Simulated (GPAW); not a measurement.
Crystal: InCo3N.

```
CELL_PARAMETERS angstrom
3.82710 0.00000 0.00000
0.00000 3.82710 0.00000
0.00000 0.00000 3.82710
ATOMIC_POSITIONS crystal
In 0.00000 0.00000 0.00000
Co 0.00000 0.50000 0.50000
Co 0.50000 0.00000 0.50000
Co 0.50000 0.50000 0.00000
N 0.50000 0.50000 0.50000
```

The cell comes from a database or a generator and needn't be the stable form of this composition.

Base run:

```yaml
Program: GPAW 26.7.0
Functional: BLYP
Potentials_or_basis: PAW data sets generated in the run's folder for this functional
Cutoff: 800 eV
Basis: pw
k_mesh: 5 × 5 × 5
Occupations: fermi-dirac, width 0.05 eV
Spin: collinear spin, ferromagnetic start
Starting_moments: "[0.0, 2.0, 2.0, 2.0, 0.0] μB"
```

Its results: pressure 12.9 GPa; net moment 2.63 μB per cell; site moments In -0.02; Co +0.87; N +0.06 μB.

**Question.** After a change of settings the same cell gave: pressure -5.2 GPa; net moment 2.61 μB per cell; site moments In -0.03; Co +0.87; N +0.05 μB. Which change was it?
A. functional from BLYP to LDA; potentials or basis from PAW data sets generated in the run's folder for this functional to the program's PAW data sets (release 1.2.1) made for this functional
B. functional from BLYP to RPBE; potentials or basis from PAW data sets generated in the run's folder for this functional to the program's PAW data sets (release 1.2.1) made for this functional
C. functional from BLYP to r2SCAN; potentials or basis from PAW data sets generated in the run's folder for this functional to GPAW PAW data sets (gpaw-data 1.2.1)
D. functional from BLYP to PBEsol

**Answer.** D.

PBEsol binds more tightly than BLYP, so the same cell stands under less pressure.

Time and hardware: 8 timed runs behind this (inputs of 5 atoms) took 23 s to 8.6 min of wall time each (median 3.7 min), on one thread of Arm Neoverse V2. Of these: PBEsol single point (2 runs), 23 to 47 s each; PBE band structure, 3.6 min; RPBE band structure, 3.7 min; LDA band structure, 4 min; BLYP band structure, 4.4 min; r2SCAN band structure, 8.6 min. The times give a sense of scale, and aren't a controlled comparison. The hosts were shared, so the times are rough.
